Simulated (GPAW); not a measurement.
Wanted: an ASE script for a GPAW 26.7.0 run.

```yaml
Task: relaxation of cell and atoms
Functional: PBEsol
Potentials_or_basis: PAW data sets generated in the run's folder for this functional
Cutoff: 600 eV
Basis: pw
k_mesh: 11 × 11 × 11
Occupations: fermi-dirac, width 0.05 eV
Spin: no spin polarisation
Target_pressure: 10 GPa
Maxiter: 150
Optimizer: BFGS
Fmax: 0.02 eV/Å
Max_steps: 60
Target_pressure: 10 GPa
Convergence: density=1e-05 forces=0.0001
```

Ti:

```
Ti
1.0
     0.00000    2.03000    2.03000
     2.03000    0.00000    2.03000
     2.03000    2.03000    0.00000
Ti
1
Cartesian
  0.0000 0.0000 0.0000
```

This isn't the form of Ti at room conditions, which is hcp.

The input as run:

run.py

```python
from ase import Atoms
from ase.filters import FrechetCellFilter
from ase.io import write
from ase.optimize import BFGS
from ase.units import GPa
from gpaw import GPAW, PW, setup_paths

setup_paths.insert(0, '.')

atoms = Atoms(['Ti'],
              cell=[[0.0, 2.03, 2.03],
                    [2.03, 0.0, 2.03],
                    [2.03, 2.03, 0.0]],
              scaled_positions=[[0.0, 0.0, 0.0]],
              pbc=True)

calc = GPAW(mode=PW(600),
            xc='PBEsol',
            kpts={'size': (11, 11, 11), 'gamma': True},
            occupations={'name': 'fermi-dirac', 'width': 0.05},
            nbands=14,
            convergence={'density': 1e-05, 'forces': 0.0001},
            maxiter=150,
            txt='gpaw.txt')
atoms.calc = calc
opt = BFGS(FrechetCellFilter(atoms, scalar_pressure=10 * GPa), trajectory='relax.traj', logfile='-')
done = opt.run(fmax=0.02, steps=60)
calc.write('gs.gpw')
write('result.traj', atoms)
print('Converged:', done)
print('Cell:', atoms.cell.cellpar().round(4))
print('Volume:', round(atoms.get_volume(), 4))
print(atoms.get_scaled_positions().round(5))
```

Potentials or basis: PAW data sets generated in the run's folder for this functional, pw.

Run with:

```console
$ gpaw-setup -f PBEsol Ti
$ OMP_NUM_THREADS=1 python run.py
```

It gave:

```yaml
Relaxed_volume: 15.39 Å³/atom
Relaxed_cell: a = 2.792 Å, b = 2.792 Å, c = 2.792 Å, α = 60.00°, β = 60.00°, γ = 60.00°
Space_group_after_relaxing_to_0.05_Å: Fm-3m (No. 225)
Energy_change_on_relaxing_the_enthalpy_is_what_falls: +41.5 meV/atom
Ionic_steps: 4
Pressure_after_relaxing: 10.0 GPa
Band_gap_on_the_k_mesh: none (metal or under the smearing width)
```

Caveat: the real-space grid changes only in steps as the cell moves.

Run time: 25 s on 1 thread of Arm Neoverse V2, with other jobs on the host, peak memory 0.16 GiB.
